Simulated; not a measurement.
Single points with PBEsol, PAW, spin-restricted, at the geometries given.

Task: Which of them gave these results: no gap, pressure -6.2 GPa, largest force 0.26 eV/Å, largest positive Bader charge +0.50 e?
A.
TiC (420 eV, 13×13×12 mesh on the cell that ran, as a rule the primitive one, fermi-dirac 0.1 eV)
```
Ti C
1.0
     2.86621    0.00000    0.00000
    -1.43310    2.48221    0.00000
     0.00000    0.00000    2.79555
Ti C
1 1
Direct
  0.00000 0.00000 0.00000
  0.66667 0.33333 0.50000
```
B.
Be2Ag (420 eV, 9×9×9 mesh on the cell that ran, as a rule the primitive one, fermi-dirac 0.0437 eV)
Space group Fd-3m:1 (No. 227). a = 6.373 Å, b = 6.373 Å, c = 6.373 Å, α = 90.00°, β = 90.00°, γ = 90.00°
| atom | site | symmetry | x | y | z |
| --- | --- | --- | --- | --- | --- |
| Ag | 8b | -43m | 0.0000 | 0.0000 | 0.5000 |
| Be | 16c | .-3m | 0.1250 | 0.1250 | 0.1250 |
C.
Ti3Sn (420 eV, 7×7×7 mesh on the cell that ran, as a rule the primitive one, fermi-dirac 0.0191 eV)
```cif
data_structure
_symmetry_space_group_name_H-M 'P6_3/mmc'
_symmetry_Int_Tables_number 194
_cell_length_a 5.9416
_cell_length_b 5.9416
_cell_length_c 4.7961
_cell_angle_alpha 90.000
_cell_angle_beta 90.000
_cell_angle_gamma 120.000
_cell_volume 146.63
loop_
_atom_site_label
_atom_site_type_symbol
_atom_site_symmetry_multiplicity
_atom_site_Wyckoff_symbol
_atom_site_fract_x
_atom_site_fract_y
_atom_site_fract_z
_atom_site_occupancy
Sn1 Sn 2 c 0.33333 0.66667 0.25000 1
Ti1 Ti 6 h 0.83300 0.66600 0.25000 1
```

Result: C. The others gave Be2Ag: no gap, -2.0 GPa; TiC: no gap, 10.8 GPa.

Origins: Be2Ag, a database entry at a rescaled volume; TiC, a known structure type with other elements, at an estimated volume; Ti3Sn, a known structure type with other elements, at an estimated volume.

Timing: 3 timed runs behind this (inputs of 2 to 8 atoms) took 15 s to 1.9 min of wall time each, on one thread (processor not recorded). The program was a development build.
